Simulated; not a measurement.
TiNi, 2 atoms in the cell. The typed cell holds 2 atoms: a = 2.988 Å, b = 2.988 Å, c = 2.988 Å, α = 90.00°, β = 90.00°, γ = 90.00°. The cell comes from a database or a generator and needn't be the stable form of this composition. The cell isn't the ideal one: atoms moved at random.

| Item | Value |
| --- | --- |
| Program | unnamed code |
| Task | projected density of states |
| Functional | revPBE |
| Dispersion | D4 |
| Potentials or basis | all-electron PAW datasets made for the crystal |
| Cutoff | 340 eV (chosen from the basis error) |
| k mesh | 9 × 9 × 9 |
| Occupations | methfessel-paxton, width 0.01 eV |
| Spin | collinear spin, antiferromagnetic start |
| Starting moments | [1.5, -0.5] μB |
| Fixed moment | 1 μB |
| Scf n extra bands | 2 |

Potentials or basis: all-electron PAW datasets made for the crystal.

Run with:

```bash
$ dft run input.yaml --threads 2 --pin off --max-ram 6144MiB --backend cpu --events-out ev --progress --plain --runs-dir out
```

Hardware: 2 threads of Arm Neoverse V2, on a shared host.

Question: How long does it take, and how much memory?

Answer: Wall time 2.3 min on 2 threads of Arm Neoverse V2, with other jobs on the host, peak memory 2.1 GiB. Counts: scf iterations 12, plane waves 389, k points 365, bands 18.
